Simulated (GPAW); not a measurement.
# HfRu (Pm-3m) in GPAW: equation of state

Aim: energy against volume of HfRu in PBE, for its equilibrium volume and stiffness.

Program: GPAW 26.7.0. These are calculated values, not measurements. Logs are shortened: lines on timing, memory, paths and dates and some standing lists are left out, and cuts for length are marked. The log counts tension as positive stress, the text compression.

## 1. The structure

Symmetry: Pm-3m, No. 221, cubic system. The conventional cell has a = 3.233 Å, b = 3.233 Å, c = 3.233 Å, α = 90.00°, β = 90.00°, γ = 90.00°. Around Hf (site symmetry m-3m) lie 8 Ru at 2.80 Å. Around Ru (site symmetry m-3m) lie 8 Hf at 2.80 Å.

## 2. Equation of state, PBE

Input file run.py:

```python
from ase.eos import EquationOfState
from ase.io import Trajectory, read
from ase.units import GPa
from gpaw import GPAW, PW

atoms = read('POSCAR')

traj = Trajectory('eos.traj', 'w')
volumes, energies = [], []
for x in [0.94, 0.96, 0.98, 1.0, 1.02, 1.04, 1.06]:
    a = atoms.copy()
    a.set_cell(atoms.cell * x**(1 / 3), scale_atoms=True)
    calc = GPAW(mode=PW(600),
                xc='PBE',
                kpts={'size': (8, 8, 8), 'gamma': True},
                occupations={'name': 'fermi-dirac', 'width': 0.05},
                nbands=27,
                convergence={'density': 1e-05, 'energy': 1e-05},
                maxiter=150,
                txt=f'eos-{x:.2f}.txt')
    a.calc = calc
    energies.append(a.get_potential_energy(force_consistent=True))
    volumes.append(a.get_volume())
    p = -a.get_stress()[:3].mean() / GPa
    calc.write(f'eos-{x:.2f}.gpw')
    traj.write(a)
    print(f'{x:.2f} {volumes[-1]:10.4f} A^3 {energies[-1]:14.6f} eV {p:9.3f} GPa', flush=True)

v0, e0, B = EquationOfState(volumes, energies, eos='birchmurnaghan').fit()
print(f'V0 = {v0:.4f} A^3, E0 = {e0:.6f} eV, B0 = {B / GPa:.2f} GPa')
```

Input file POSCAR:

```
HfRu
1.0
    3.2330000000      0.0000000000      0.0000000000
    0.0000000000      3.2330000000      0.0000000000
    0.0000000000      0.0000000000      3.2330000000
Hf Ru
1 1
Direct
    0.0000000000      0.0000000000      0.0000000000
    0.5000000000      0.5000000000      0.5000000000
```

Potentials or basis: GPAW PAW data sets (gpaw-data 1.2.1), pw.

Started as:

```bash
OMP_NUM_THREADS=1 python run.py
```

What it wrote:

```text
__  _  _
 | _ |_)|_||  |
 |__||  | ||/\| - 26.7.0

Input parameters:
  mode=PW(ecut=600.0),
  convergence={'density': 1e-05, 'energy': 1e-05},
  kpts=MonkhorstPack(size=(8, 8, 8), gamma=True),
  maxiter=150,
  nbands=27,
  occupations=Occupations(name='fermi-dirac', width=0.05),
  xc=XC(name='PBE')

Diagonalizing LCAO Hamiltonian
Converting LCAO to pw mode
   .-------.
  /|       |
 * |       |
 | |  Ru   |
 | .-------.
 |/       /
 Hf------*

Atoms  # Å, Bohr magnetons
|   | symbol |        x |        y |        z |    initial magnetic moments |
|---|--------|----------|----------|----------|-----------------------------|
| 0 |     Hf | 0.000000 | 0.000000 | 0.000000 | ( 0.0000,  0.0000,  0.0000) |
| 1 |     Ru | 1.583501 | 1.583501 | 1.583501 | ( 0.0000,  0.0000,  0.0000) |

Unit cell  # Å
| periodic |        x |        y |        z |  lengths |    angles |
|----------|----------|----------|----------|----------|-----------|
|      yes | 3.167002 | 0.000000 | 0.000000 | 3.167002 | 90.000000 |
|      yes | 0.000000 | 3.167002 | 0.000000 | 3.167002 | 90.000000 |
|      yes | 0.000000 | 0.000000 | 3.167002 | 3.167002 | 90.000000 |

Number of symmetries: 48
Symmetry operations  # r_c * U_cc + t_c -> r_c
|    | kind |            matrix            |
|----|------|------------------------------|
|  0 |  E   |  1, 0, 0,  0, 1, 0,  0, 0, 1 |
|  1 |  σ   |  1, 0, 0,  0, 1, 0,  0, 0,-1 |
|  2 |  σ   |  1, 0, 0,  0, 0, 1,  0, 1, 0 |
|  3 |  C4  |  1, 0, 0,  0, 0, 1,  0,-1, 0 |
|  4 |  C4  |  1, 0, 0,  0, 0,-1,  0, 1, 0 |
|  5 |  σ   |  1, 0, 0,  0, 0,-1,  0,-1, 0 |
|  6 |  σ   |  1, 0, 0,  0,-1, 0,  0, 0, 1 |
|  7 |  C2  |  1, 0, 0,  0,-1, 0,  0, 0,-1 |
|  8 |  σ   |  0, 1, 0,  1, 0, 0,  0, 0, 1 |
|  9 |  C2  |  0, 1, 0,  1, 0, 0,  0, 0,-1 |
| 10 |  C3  |  0, 1, 0,  0, 0, 1,  1, 0, 0 |
| 11 |  S6  |  0, 1, 0,  0, 0, 1, -1, 0, 0 |
| 12 |  S6  |  0, 1, 0,  0, 0,-1,  1, 0, 0 |
| 13 |  C3  |  0, 1, 0,  0, 0,-1, -1, 0, 0 |
| 14 |  C4  |  0, 1, 0, -1, 0, 0,  0, 0, 1 |
| 15 |  S4  |  0, 1, 0, -1, 0, 0,  0, 0,-1 |
| 16 |  C3  |  0, 0, 1,  1, 0, 0,  0, 1, 0 |
| 17 |  S6  |  0, 0, 1,  1, 0, 0,  0,-1, 0 |
| 18 |  σ   |  0, 0, 1,  0, 1, 0,  1, 0, 0 |
| 19 |  C4  |  0, 0, 1,  0, 1, 0, -1, 0, 0 |
| 20 |  C2  |  0, 0, 1,  0,-1, 0,  1, 0, 0 |
| 21 |  S4  |  0, 0, 1,  0,-1, 0, -1, 0, 0 |
| 22 |  S6  |  0, 0, 1, -1, 0, 0,  0, 1, 0 |
| 23 |  C3  |  0, 0, 1, -1, 0, 0,  0,-1, 0 |
| 24 |  S6  |  0, 0,-1,  1, 0, 0,  0, 1, 0 |
| 25 |  C3  |  0, 0,-1,  1, 0, 0,  0,-1, 0 |
| 26 |  C4  |  0, 0,-1,  0, 1, 0,  1, 0, 0 |
| 27 |  σ   |  0, 0,-1,  0, 1, 0, -1, 0, 0 |
| 28 |  S4  |  0, 0,-1,  0,-1, 0,  1, 0, 0 |
| 29 |  C2  |  0, 0,-1,  0,-1, 0, -1, 0, 0 |
| 30 |  C3  |  0, 0,-1, -1, 0, 0,  0, 1, 0 |
| 31 |  S6  |  0, 0,-1, -1, 0, 0,  0,-1, 0 |
| 32 |  C4  |  0,-1, 0,  1, 0, 0,  0, 0, 1 |
| 33 |  S4  |  0,-1, 0,  1, 0, 0,  0, 0,-1 |
| 34 |  S6  |  0,-1, 0,  0, 0, 1,  1, 0, 0 |
| 35 |  C3  |  0,-1, 0,  0, 0, 1, -1, 0, 0 |
| 36 |  C3  |  0,-1, 0,  0, 0,-1,  1, 0, 0 |
| 37 |  S6  |  0,-1, 0,  0, 0,-1, -1, 0, 0 |
| 38 |  σ   |  0,-1, 0, -1, 0, 0,  0, 0, 1 |
| 39 |  C2  |  0,-1, 0, -1, 0, 0,  0, 0,-1 |
| 40 |  σ   | -1, 0, 0,  0, 1, 0,  0, 0, 1 |
| 41 |  C2  | -1, 0, 0,  0, 1, 0,  0, 0,-1 |
| 42 |  C2  | -1, 0, 0,  0, 0, 1,  0, 1, 0 |
| 43 |  S4  | -1, 0, 0,  0, 0, 1,  0,-1, 0 |
| 44 |  S4  | -1, 0, 0,  0, 0,-1,  0, 1, 0 |
| 45 |  C2  | -1, 0, 0,  0, 0,-1,  0,-1, 0 |
| 46 |  C2  | -1, 0, 0,  0,-1, 0,  0, 0, 1 |
| 47 |  i   | -1, 0, 0,  0,-1, 0,  0, 0,-1 |

BZ-sampling:
  Number of BZ points: 512
  Number of IBZ points: 35

  Monkhorst-Pack size: [8, 8, 8]
  Monkhorst-Pack shift: [0.0625, 0.0625, 0.0625]

K-points  # in reciprocal-cell coordinates
|     |                                coordinates |     weight |
|-----|--------------------------------------------|------------|
|   0 | (  0.00000000,   0.00000000,   0.00000000) | 0.00195312 |
|   1 | (  0.12500000,   0.00000000,   0.00000000) | 0.01171875 |
|   2 | (  0.12500000,   0.12500000,   0.00000000) | 0.02343750 |
|   3 | (  0.12500000,   0.12500000,   0.12500000) | 0.01562500 |
|   4 | (  0.25000000,   0.00000000,   0.00000000) | 0.01171875 |
|   5 | (  0.25000000,   0.12500000,   0.00000000) | 0.04687500 |
|   6 | (  0.25000000,   0.12500000,   0.12500000) | 0.04687500 |
|   7 | (  0.25000000,   0.25000000,   0.00000000) | 0.02343750 |
|   8 | (  0.25000000,   0.25000000,   0.12500000) | 0.04687500 |
|   9 | (  0.25000000,   0.25000000,   0.25000000) | 0.01562500 |
| ... |                                            |            |
|  34 | (  0.50000000,   0.50000000,   0.50000000) | 0.00195312 |

Plane wave coefficients: 1074
Cutoff: 600.0 eV

Spin-components: 1 (collinear spins)
Bands:           27
Projectors:      12
Spin-degeneracy: 2
Datatype:        complex128

Density:
  Valence electrons: 28.0
  Components: 1
  Grid points: [18 18 18]
  Charge: 0.0  # |e|

Potential:
  Grid points: [18 18 18]

species:
  Hf:
    name:    Hafnium
    Z:       72.0
    valence: 12
    core:    60
    charge:  0.0  # [|e|]
    compensation charges:
      type: gauss
      rc: 0.41  # [Å]
      lmax: 2
    cutoffs:
      filter: 2.36  # [Å]
      core: 4.02  # [Å]
    projectors
    | kind |    occ | energy [eV] | rcut [Å] |
    |------|--------|-------------|----------|
    |   5s |  2.000 |     -66.831 |    1.397 |
    |   6s |  2.000 |      -5.097 |    1.397 |
    |   5p |  6.000 |     -35.599 |    1.307 |
    |   6p |  0.000 |      -1.401 |    1.307 |
    |   5d |  2.000 |      -2.699 |    1.334 |
    |    d |        |      24.513 |    1.334 |

    Using partial waves for Hf as LCAO basis

  Ru:
    name:    Ruthenium
    Z:       44.0
    valence: 16
    core:    28
    charge:  0.0  # [|e|]
    compensation charges:
      type: gauss
      rc: 0.39  # [Å]
      lmax: 2
    cutoffs:
      filter: 2.16  # [Å]
      core: 1.30  # [Å]
    projectors
    | kind |    occ | energy [eV] | rcut [Å] |
    |------|--------|-------------|----------|
    |   4s |  2.000 |     -76.316 |    1.281 |
    |   5s |  1.000 |      -4.236 |    1.281 |
    |   4p |  6.000 |     -46.423 |    1.286 |
    |   5p |  0.000 |      -0.913 |    1.286 |
    |   4d |  7.000 |      -5.203 |    1.254 |
    |    d |        |      22.008 |    1.254 |

    Using partial waves for Ru as LCAO basis

Reference energy: -533131.240258  # eV

eigensolver:
  PPCG
  Converge bands: occupied
  niter=2

density mixing:
  MSR1-Mixer
  Pratt-step length: 0.05
  Maximum mixing coefficient: 0.75
  Old densities: 10
  SVD Regularization: 0.005
  Good broyden scale: 1.0
  Trust region scale: 1.0
  Backstep threshold: 4.0
  History deletion threshold: 6.0
  Fourier metric: weight=20.0, sigma=0.015

occupation numbers:
  Fermi-Dirac:
    width: 0.0500  # eV

poisson solver:
  ecut: 4800.0  # eV

xc functional:
  name: PBE with 2 nearest neighbor stencil

convergence criteria:
- Maximum integral of absolute [dens]ity change: 1e-05 electrons / valence electron
- Maximum [total energy] change in last 3 cyles: 1e-05 eV / valence electron
- Maximum integral of absolute [eigenst]ate change: 4e-08 eV^2 / valence electron
maximum number of iterations: 150

SCF iterations
|iter     | |      energy | eigst |  dens |
|---------|-|-------------|-------|-------|
|iter:   1| |  -19.410224 | +0.11 |       |
|iter:   2| |  -19.028852 | -2.67 | -1.12 |
|iter:   3| |  -18.442872 | -2.08 | -1.19 |
|iter:   4| |  -18.376310 | -2.77 | -1.56 |
|iter:   5| |  -18.365976 | -3.14 | -1.81 |
|iter:   6| |  -18.368851 | -3.89 | -2.30 |
|iter:   7| |  -18.367827 | -4.75 | -2.50 |
|iter:   8| |  -18.367825 | -6.91 | -3.86 |
|iter:   9| |  -18.367824c| -7.80c| -4.32 |
|iter:  10| |  -18.367824c| -9.45c| -5.51c|

Converged in 10 steps
Energy contributions relative to reference atoms: (reference = -533131.240258)

Energy contributions:
  Kinetic:          21.849600
  Coulomb:         -22.864994
  Zero:             -0.602660
  External:          0.000000
  Xc:              -16.745272
  Entropy:          -0.008996
  Spinorbit:         0.000000
  ----------------------------
  Free energy:     -18.372322
  Extrapolated:    -18.367824

dipole moment: (-11.495281, -11.495281, -11.495281)  # |e|*Ang

Fermi level: 13.205
Eigenvalues  # (at kpt = [0.000, 0.000, 0.000])
| band index |      eig [eV] | occ [0-2] |
|------------|---------------|-----------|
|          0 |       -59.550 |     2.000 |
|        ... |               |           |
|          6 |       -17.250 |     2.000 |
|          7 |       -17.250 |     2.000 |
|          8 |         5.035 |     2.000 |
|          9 |         7.764 |     2.000 |
|         10 |         7.764 |     2.000 |
|         11 |        11.362 |     2.000 |
[... 8 lines left out ...]
|         20 |        22.108 |     0.000 |
|         21 |        22.108 |     0.000 |
|        ... |               |           |
|         26 |        33.829 |     0.000 |

No gap
No difference between direct/indirect transitions

Stress tensor  # eV/Ang^3
|         x |         y |         z |
|-----------|-----------|-----------|
| -0.108222 |  0.000000 |  0.000000 |
|  0.000000 | -0.108222 |  0.000000 |
|  0.000000 |  0.000000 | -0.108222 |

# Writing to eos-0.94.gpw (mode='')
```

It took 2.3 min on 1 thread of Arm Neoverse V1, shared host; peak memory 0.19 GiB.

What came out:

```yaml
Equilibrium_volume: 17.14 Å³/atom
Bulk_modulus: 197 GPa
Pressure_derivative_of_the_bulk_modulus: 4.1
```

Energy against volume, from the lowest point:
```
volume (Å³/atom)  energy (meV/atom)
          15.882              64.30
          16.220              33.09
          16.558              12.60
          16.896               1.87
          17.234               0.00
          17.572               6.09
          17.910              19.33
```
